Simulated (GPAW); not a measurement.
AlAs, 2 atoms in the cell. The structure is cubic, space group F-43m (No. 216). Conventional cell: a = 5.661 Å, b = 5.661 Å, c = 5.661 Å, α = 90.00°, β = 90.00°, γ = 90.00°. Around As (site symmetry -43m) lie 4 Al at 2.45 Å. Al (site symmetry -43m) is surrounded by 4 As at 2.45 Å. 

| Property | Result |
| --- | --- |
| Program | GPAW 26.7.0 |
| Task | equation of state |
| Functional | PBEsol |
| Potentials or basis | PAW data sets generated in the run's folder for this functional |
| Cutoff | 600 eV |
| Basis | pw |
| k mesh | 8 × 8 × 8 |
| Occupations | fermi-dirac, width 0.05 eV |
| Spin | no spin polarisation |
| Maxiter | 150 |
| Eos scales | [0.94, 0.96, 0.98, 1.0, 1.02, 1.04, 1.06] |

Potentials or basis: PAW data sets generated in the run's folder for this functional, pw.

Launch:

```bash
$ gpaw-setup -f PBEsol Al As
$ OMP_NUM_THREADS=1 python run.py
```

Hardware: 1 thread of Arm Neoverse V2 (shared host).

Task: Estimate the wall time of this run.

Result: Wall time 65 s on 1 thread of Arm Neoverse V2, with other jobs on the host, peak memory 0.2 GiB. Counts: scf iterations 63, plane waves 1475, bands 11, k points 29.
